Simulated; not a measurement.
## From barrier to diffusion: Cu in AlGaN2

Level of theory: DFT PBE, scalar-relativistic, plane waves, PAW. (420 eV cutoff, 3×3×3 k-mesh, Gaussian smearing of 0.02 eV, no spin polarisation)

Host crystal, relaxed:

```cif
data_structure
_symmetry_space_group_name_H-M 'P 1'
_symmetry_Int_Tables_number 1
_cell_length_a 3.1683
_cell_length_b 3.1683
_cell_length_c 4.4631
_cell_angle_alpha 90.000
_cell_angle_beta 90.000
_cell_angle_gamma 90.000
_cell_volume 44.80
loop_
_atom_site_label
_atom_site_type_symbol
_atom_site_fract_x
_atom_site_fract_y
_atom_site_fract_z
_atom_site_occupancy
Al1 Al 0.50000 0.50000 0.50000 1
Ga1 Ga 0.00000 0.00000 0.00000 1
N1 N 0.50000 0.00000 0.73827 1
N2 N 0.00000 0.50000 0.26173 1
```

In a supercell of 16 host sites, interstitial Cu hops to an equivalent place, moving 3.17 Å. Climbing-image nudged elastic band at fixed cell; the order of the saddle wasn't checked, and the small cell leaves errors of about a tenth of an eV.

A cell with an odd number of electrons and no spin polarisation is a metal by construction and may be lower with spin.

| image | path (Å) | E − E(0) (eV) |
| --- | --- | --- |
| 0 | 0.00 | 0.000 |
| 1 | 0.62 | 0.483 |
| 2 | 1.25 | 1.320 |
| 3 | 1.87 | 1.967 |
| 4 | 2.50 | 1.320 |
| 5 | 3.12 | 0.482 |
| 6 | 3.75 | 0.000 |

Question: What are the barriers forward and back, and what attempt frequency does the shape suggest?

Answer: Forward 1.97 eV, back 1.97 eV, the ends being level. For a sinusoidal profile E_b sin²(πx/l), with the Cu atom alone moving, ν = (1/l)√(E_b/2m) = 3.9×10¹² s⁻¹, within an order of magnitude of the customary 10¹³ s⁻¹; a true prefactor needs the vibrations at the minimum and at the saddle.

Question: With ν = 10¹³ s⁻¹, give the forward jump rate along this one path, the wait 1/k for that jump, the diffusivity D ≈ l²k and the distance √(Dt) covered in an hour at 300, 600 and 1000 K, taking the host as solid throughout.

Answer: k = ν exp(−E_b/k_BT):
| T (K) | k (1/s) | wait (s) | D (cm²/s) | √(Dt) in 1 h (nm) |
| --- | --- | --- | --- | --- |
| 300 | 9.1×10⁻²¹ | 1.1×10²⁰ | 9.1×10⁻³⁶ | 1.8×10⁻⁹ |
| 600 | 3.0×10⁻⁴ | 3323 | 3.0×10⁻¹⁹ | 0.33 |
| 1000 | 1222 | 8.2×10⁻⁴ | 1.2×10⁻¹² | 665 |

D = l²k holds for six equivalent jumps in three dimensions (z l²k/6) and is a scale otherwise. Long-range transport needs a connected net of such jumps, and traps slow it. D is that of an interstitial already there. An error of 0.1 eV in the barrier changes k by a factor of 48 at 300 K and 3.2 at 1000 K.

Cost: 1 run of about 15 core-minutes, on Arm Neoverse V2 (shared hosts).